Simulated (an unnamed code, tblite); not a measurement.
## A script for AlTlF₄ (GFN2-xTB)

These are simulated results from tblite 0.8.0, not measurements. The cell began as a measured structure and was relaxed with r2SCAN+rVV10 in plane waves (unnamed code). All runs are without spin polarisation.

Space group P4/mmm (No. 123), tetragonal; a = 3.632 Å, c = 6.247 Å in the conventional setting, 13.73 Å³ an atom. Al has 6 F at 1.77–1.82 Å; Tl has 8 F at 2.90 Å; F has 2 Al at 1.82 Å; F has 1 Al at 1.77 Å and 4 Tl at 2.90 Å.

tblite solves periodic systems at the zone centre alone, so the script builds a cluster of 3×3×2 conventional cells (108 atoms), which folds in a coarse mesh of k points.

Input script:

```python
import json
from ase import Atoms
from ase.build import make_supercell
from ase.units import Bohr, GPa, Hartree
from tblite.interface import Calculator

atoms = Atoms(['Al', 'Tl', 'F', 'F', 'F', 'F'],
              cell=[[3.63156561, 0.0, 0.0], [0.0, 3.63156561, 0.0], [0.0, 0.0, 6.2468758]],
              scaled_positions=[[0.0, 0.0, 0.0], [0.5, 0.5, 0.5], [0.5, 0.0, 0.0], [0.0, 0.5, 0.0], [0.0, 0.0, 0.283144074], [0.0, 0.0, 0.716855926]],
              pbc=True)
cluster = make_supercell(atoms, [[3, 0, 0], [0, 3, 0], [0, 0, 2]])
calc = Calculator('GFN2-xTB', cluster.numbers, cluster.positions / Bohr, lattice=cluster.cell[:] / Bohr, periodic=cluster.pbc)
calc.set('temperature', 0.02 / Hartree)
calc.set('max-iter', 150)
res = calc.singlepoint()
levels = res.get('orbital-energies') * Hartree
nv = round(res.get('orbital-occupations').sum() / 2)
cells = len(cluster) // len(atoms)
out = {'energy_per_cell': res.get('energy') * Hartree / cells, 'homo': levels[nv - 1], 'lumo': levels[nv],
       'stress': (-res.get('virial') * Hartree / cluster.get_volume() / GPa).tolist(), 'charges': res.get('charges')[:len(atoms)].tolist(), 'electrons': 2 * nv / cells}
json.dump(out, open('results.json', 'w'))
for key, value in out.items():
    print(key, value)
```

Command: `python run.py`.

The log:

```
------------------------------------------------------------
  cycle        total energy    energy error   density error
------------------------------------------------------------
      1     -386.6300952804  -3.8716427E+02   3.3248858E-01
      2     -360.6782438805   2.5951851E+01   3.7332131E-01
      3     -392.3406026252  -3.1662359E+01   1.9433222E-01
      4     -393.1089541012  -7.6835148E-01   1.7920937E-01
      5     -395.0663919967  -1.9574379E+00   6.9821499E-02
      6     -396.5975364520  -1.5311445E+00   4.9573752E-02
      7     -396.1620427326   4.3549372E-01   1.2797753E-01
      8     -396.6830863642  -5.2104363E-01   1.6383965E-02
      9     -396.6914280713  -8.3417071E-03   1.6542688E-03
     10     -396.6921184090  -6.9033769E-04   1.5905587E-03
     11     -396.6921965125  -7.8103457E-05   9.4015313E-04
     12     -396.6922212869  -2.4774408E-05   1.4950041E-04
     13     -396.6922217951  -5.0826810E-07   5.8447875E-05
     14     -396.6922220694  -2.7429445E-07   1.5637464E-05
------------------------------------------------------------

energy_per_cell -599.6969548664099
homo -14.854691248240597
lumo -6.362833606481993
stress [[-7.421444295335831, -1.9217351557771336e-06, -2.259743881695277e-06], [-1.9217351560967174e-06, -7.421444295335649, -2.259743883693305e-06], [-2.2597438816764176e-06, -2.259743883715567e-06, -5.04201151243841]]
charges [0.5026089436968018, 0.03781847624359602, -0.12590558615819036, -0.12590558615818548, -0.1443550760271468, -0.14435543131911488]
electrons 34.0
```

The cycle table is in hartree for the whole cluster, and the lines after it are in eV (the energy for one cell). The printed stress is in GPa and positive in compression, and the pressure is its mean diagonal.

GFN2-xTB gives a gap of 8.49 eV. On the same cell, plane-wave PBE (unnamed code, 8×8×4 k points and the special points) gives a gap of 4.28 eV and r2SCAN a gap of 4.75 eV; on shared hosts these took about 7.8 and 18 core-seconds on the 6-atom cell. Spin-orbit coupling, left out in all these runs, can cut or reorder the gap by tenths of an eV, up to about 1 eV with Pb or Bi. xTB was fitted to molecules, so gaps, charges and pressures of solids can be far off, and the gap also depends on the size of the cluster.

The same script was run on cells scaled at fixed shape and fractional coordinates:

```json
{"volume (Å³/atom)": "12.08", "energy (meV/atom)": "-3.4", "pressure (GPa, positive in compression)": "7.00", "gap (eV)": "9.69"}
{"volume (Å³/atom)": "12.91", "energy (meV/atom)": "-17.3", "pressure (GPa, positive in compression)": "-0.54", "gap (eV)": "9.08"}
{"volume (Å³/atom)": "13.73", "energy (meV/atom)": "0.0", "pressure (GPa, positive in compression)": "-6.63", "gap (eV)": "8.49"}
{"volume (Å³/atom)": "14.55", "energy (meV/atom)": "41.8", "pressure (GPa, positive in compression)": "-8.54", "gap (eV)": "7.61"}
{"volume (Å³/atom)": "15.38", "energy (meV/atom)": "101.3", "pressure (GPa, positive in compression)": "-13.81", "gap (eV)": "6.85"}
```

A Birch-Murnaghan fit puts the minimum at 12.82 Å³/atom, 6.6 % below the given cell, with a bulk modulus of 97.7 GPa at fixed shape.

xTB was fitted mostly to molecules, and a small cluster samples few k points, so gaps, pressures and kinks along a curve can be far from a solid's.

Spin-orbit coupling is left out; in compounds of Pb, Bi, Tl or Hg it can lower a gap by up to about 1 eV, split its edges or invert the bands.
